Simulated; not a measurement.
Crystal: MgSe.

```
CELL_PARAMETERS angstrom
0.00000 2.72550 2.72550
2.72550 0.00000 2.72550
2.72550 2.72550 0.00000
ATOMIC_POSITIONS crystal
Se 0.50000 0.50000 0.50000
Mg 0.00000 0.00000 0.00000
```

Base run:

| Property | Result |
| --- | --- |
| Program | unnamed code |
| Functional | PBEsol |
| Potentials or basis | all-electron PAW datasets made for the crystal |
| Cutoff | 160 eV |
| Density cutoff | 640 eV |
| k mesh | 6 × 6 × 6 |
| Occupations | fermi-dirac, width 0.05 eV |
| Spin | no spin polarisation |

Its results: band gap on the k mesh 1.77 eV, indirect (least direct gap 2.50 eV).

Question: The run is repeated on the same cell with these changes: functional from PBEsol to HSE06; cutoff from 160 eV to 200 eV; density cutoff from 640 eV to 800 eV. What comes out?

Answer: Band gap on the k mesh 2.67 eV, indirect (least direct gap 3.61 eV).

HSE06 gives the wider gap, since exact exchange removes part of the self-interaction.

A k mesh can miss the band edges.

Not every run made on this cell is shown here.

Wall times with 2 atoms in the input: PBEsol single point, 1.1 s on 2 threads of Arm Neoverse V2; HSE06 single point, 66 s on one thread of AMD EPYC 7R43 (Zen 3). This isn't a like-for-like benchmark. The hosts were shared, so the times are rough. The program was a development build.
